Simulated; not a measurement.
# ZnS: a jump of Li

Computed with DFT PBE, scalar-relativistic, plane waves, PAW. (420 eV cutoff, 2×2×2 k-mesh, Gaussian smearing of 0.02 eV, no spin polarisation)

Host crystal, relaxed:

```xyz
4
Lattice="3.8441 0.0000 0.0000 -1.9220 3.3291 0.0000 0.0000 0.0000 6.3046" Properties=species:S:1:pos:R:3 pbc="T T T"
Zn    0.0000    2.2194    0.0017
Zn    1.9220    1.1097    3.1540
S     0.0000    2.2194    2.3626
S     1.9220    1.1097    5.5149
```

In a supercell of 12 host sites with charge +1, interstitial Li hops to an equivalent place, moving 3.15 Å between the relaxed ends. Climbing-image nudged elastic band at fixed cell with images 0 (start) to 6 (end), the path measured over all atoms, converged to 0.05 eV/Å; the order of the saddle wasn't checked, and the small cell leaves errors of about a tenth of an eV.

Supercell rows in host cell vectors: 0 0 -1; -1 -2 0; -1 1 0. Li was set at (0.000, 0.000, 0.429) of the host cell.

At the relaxed start Li has 3 S at 2.48 Å, 3 Zn at 2.69 Å.

(1) How high is the barrier, and where does the atom pass?

## Answers

(1) 0.59 eV at image 3, where Li has 3 S at 2.22 Å, 3 Zn at 2.45 Å.

Cost: 1 run of about 6.3 core-minutes, on Intel Xeon Processor @ 2.50GHz (Skylake/Cascade Lake) (shared hosts).